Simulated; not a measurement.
This run on NbPd3 needs a look.

Contents of input.yaml:

```yaml
crystal:
  lattice:
    - [-1.935, 1.935, 3.98]
    - [1.935, -1.935, 3.98]
    - [1.935, 1.935, -3.98]
  atoms:
    - { symbol: Pd, position: [0.5, 0.5, 0.0] }
    - { symbol: Pd, position: [0.25, 0.75, 0.5] }
    - { symbol: Pd, position: [0.75, 0.25, 0.5] }
    - { symbol: Nb, position: [0.0, 0.0, 0.0] }
hamiltonian:
  xc: pbesol
  pseudopotentials: { kind: paw }
kpoints:
  mp_grid: { grid: [10, 10, 10] }
scf:
  occupations: { method: fermi_dirac, width: 0.05 }
  max_iter: 50
output:
  forces: true
  stress: true
  eigenvalues: true
relax:
  f_tol: 0.01
  max_steps: 40
  cell: { stress_tol: 0.05 }
basis:
  ecutwfc: "400 K"
```

Potentials or basis: built-in PAW.

The run is started by

```bash
$ dft run input.yaml --threads 2 --pin off --max-ram 5632MiB --backend cpu --events-out ev --progress --plain --runs-dir out
```

Output:

```text
Error: inconsistent input (basis.ecutwfc, kpoints): the smallest per-k basis holds n_pw = 0 plane waves (k-point 1, counted from 0 among those solved) but the deck needs at least 35 band(s) per channel, and no run solves more bands than the smallest per-k basis has plane waves; raise basis.ecutwfc until the smallest per-k basis, which caps the automatic band count, holds at least 35 plane waves
```

Question: Diagnose the run.

Answer: The program refused the input. The input holds a flaw that was put in on purpose: a cutoff in the wrong unit (basis.ecutwfc = 400 K).

A sound run on the same cell differs in these lines of the main input:
```diff
@@ -18 +17,0 @@
-  max_iter: 50
@@ -27,2 +25,0 @@
-basis:
-  ecutwfc: "400 K"
```
